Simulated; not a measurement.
Computed with an electronic-structure code, not measured. Plane-wave DFT: an element X is put into a periodic supercell of the crystal below and the atoms relax. X is one of the candidates, and is told by the neutral defect's formation energy over the elements (uncorrected), its moments where the run had spin, and its relaxed neighbours, eight at most.

```
cell
1.0
     4.3588    0.0000    0.0000
    -2.1794    3.7748    0.0000
     0.0000    0.0000    7.0940
Cd Eu P
2 1 2
Direct
  0.6667 0.3333 0.3608
  0.3333 0.6667 0.6392
  0.0000 0.0000 0.0000
  0.6667 0.3333 0.7564
  0.3333 0.6667 0.2436
```

host atoms in supercell: 20
functional: PBE
wave cutoff: 420 eV
k mesh: 3, 3, 3
k shift: 0, 0, 0 mesh steps
gaussian smearing: 0.05 eV
start displacement: 0 angstrom
electrons started on: no chosen atoms
candidate elements: Ti, Fe, Sr, Y, Zr, Nb
found formation energy: 0.136 eV
found moment change of cell: -6.98 muB
found absolute moment of cell: 21.29 muB
found largest move from host sites: 0.033 angstrom
found added atom moment: 0.01 muB

```
supercell vector  supercell times a (host cell vectors)  supercell times b (host cell vectors)  supercell times c (host cell vectors)
               A                                      0                                      0                                     -1
               B                                     -2                                     -2                                      0
               C                                      0                                      2                                      0
```

```tsv
change element	change kind	change place a (host cell vectors)	change place b (host cell vectors)	change place c (host cell vectors)
X	on Eu	0	1	-1
```

```tsv
found neighbour element	found neighbour distance (angstrom)
P	3.085
P	3.085
P	3.085
P	3.085
P	3.085
P	3.085
Cd	3.591
Cd	3.591
```

Q: Which element is X?

A: Sr.

Caveats: 4f shell without a U, which puts 4f levels too near the Fermi level; the atoms kept the symmetry of the start, so a distorted state could lie lower; open f or d shells may hold a state above the lowest; the supercell is small.

Wall-clock times: PBE cell relaxation (5 atoms), 22 s; PBE single point (20 atoms), 28 s; PBE relaxation (20 atoms), 57 s. They ran on 8 threads of Arm Neoverse V2. Launch command: `dft run input.yaml --threads 8 --pin off --max-ram 14336MiB --backend cpu --events-out ev --progress --plain --runs-dir out`. This isn't a like-for-like benchmark. The machines were shared with other jobs. The program was a development build.
